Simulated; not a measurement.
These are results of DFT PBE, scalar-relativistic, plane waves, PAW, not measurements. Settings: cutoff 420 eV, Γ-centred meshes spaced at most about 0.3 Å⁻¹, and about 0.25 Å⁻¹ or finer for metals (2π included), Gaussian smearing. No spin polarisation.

All energies are static (0 K, no zero-point motion).

Two relaxed structures of MoIr₃:

A.

```cif
data_structure
_symmetry_space_group_name_H-M 'P6_3/mmc'
_symmetry_Int_Tables_number 194
_cell_length_a 5.5365
_cell_length_b 5.5365
_cell_length_c 4.4131
_cell_angle_alpha 90.000
_cell_angle_beta 90.000
_cell_angle_gamma 120.000
_cell_volume 117.15
loop_
_atom_site_label
_atom_site_type_symbol
_atom_site_symmetry_multiplicity
_atom_site_Wyckoff_symbol
_atom_site_fract_x
_atom_site_fract_y
_atom_site_fract_z
_atom_site_occupancy
Mo1 Mo 2 c 0.33333 0.66667 0.25000 1
Ir1 Ir 6 h 0.83359 0.66717 0.25000 1
```

B.

```cif
data_structure
_symmetry_space_group_name_H-M 'Pm-3m'
_symmetry_Int_Tables_number 221
_cell_length_a 3.8864
_cell_length_b 3.8864
_cell_length_c 3.8864
_cell_angle_alpha 90.000
_cell_angle_beta 90.000
_cell_angle_gamma 90.000
_cell_volume 58.70
loop_
_atom_site_label
_atom_site_type_symbol
_atom_site_symmetry_multiplicity
_atom_site_Wyckoff_symbol
_atom_site_fract_x
_atom_site_fract_y
_atom_site_fract_z
_atom_site_occupancy
Mo1 Mo 1 a 0.00000 0.00000 0.00000 1
Ir1 Ir 3 c 0.00000 0.50000 0.50000 1
```

Question: Which is lower in energy, and by how much?

Answer: A is lower, by 67 meV/atom. A has the Ni3Sn (D0_19) type, space group P6_3/mmc (No. 194), 14.6 Å³/atom and no gap on its mesh; B has the Cu3Au (L1_2) type, space group Pm-3m (No. 221), 14.7 Å³/atom and no gap. Counting all near atoms (those within 1.25 times the shortest distance at each site), A and B both have Mo 12, Ir 12. Origin: A, reached from a cell as deposited in COD, among other starts; B, invented.

These runs have no spin–orbit coupling, which can matter for Ir. Cells relaxed within their symmetry can be saddle points.
